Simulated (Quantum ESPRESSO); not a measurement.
**Te2Pd (Merenskyite) under changes of volume**

One of the cells (24.111 Å³/atom); the others are scaled copies at fixed shape and fractional positions:

```
Te Pd
1.0
     4.03650    0.00000    0.00000
    -2.01825    3.49571    0.00000
     0.00000    0.00000    5.12620
Te Pd
2 1
Cartesian
  2.0183 1.1652 3.8446
  0.0000 2.3305 1.2815
  0.0000 0.0000 0.0000
```

* Program: Quantum ESPRESSO 7.5
* Functional: LDA
* Potentials or basis: GBRV 1.5 LDA
* Cutoff: 612 eV
* Density cutoff: 4898 eV
* k mesh: 8 × 8 × 5
* Occupations: fermi-dirac, width 0.05 eV
* Spin: no spin polarisation

```csv
volume (Å³/atom),energy over the lowest point (meV/atom),pressure (GPa)
22.664,49.15,9.2
23.147,?,?
23.629,10.05,3.8
24.111,1.80,1.5
24.593,0.00,-0.5
25.075,3.91,-2.3
25.558,12.93,-3.9
```

**Question.** What does the run at 23.147 Å³/atom give?

**Answer.** Energy over the lowest point 25.52 meV/atom; pressure 6.3 GPa.

Worked out: A Birch-Murnaghan fit of order 3 (a polynomial in V^(-2/3)) to the other rows has its minimum at 24.50 Å³/atom with B0 = V·E''(V) = 99 GPa and B' = 4.9 at fixed shape and positions, which overstates the stiffness. It gives 25.51 meV/atom at 23.147 Å³/atom, against the run's 25.52, and -dE/dV = 6.4 GPa, against 6.3.

Energies are extrapolated to zero smearing.

Time and hardware: 7 timed runs behind this (LDA single point; inputs of 3 atoms) took 12 to 15 s of wall time each (median 14 s), on 2 MPI ranks of Intel Xeon 6975P-C (Granite Rapids). Launch command: `OMP_NUM_THREADS=1 mpirun -n 2 pw.x -nk 2 -in pw.in > pw.out`. The hosts were shared, so the times are rough.
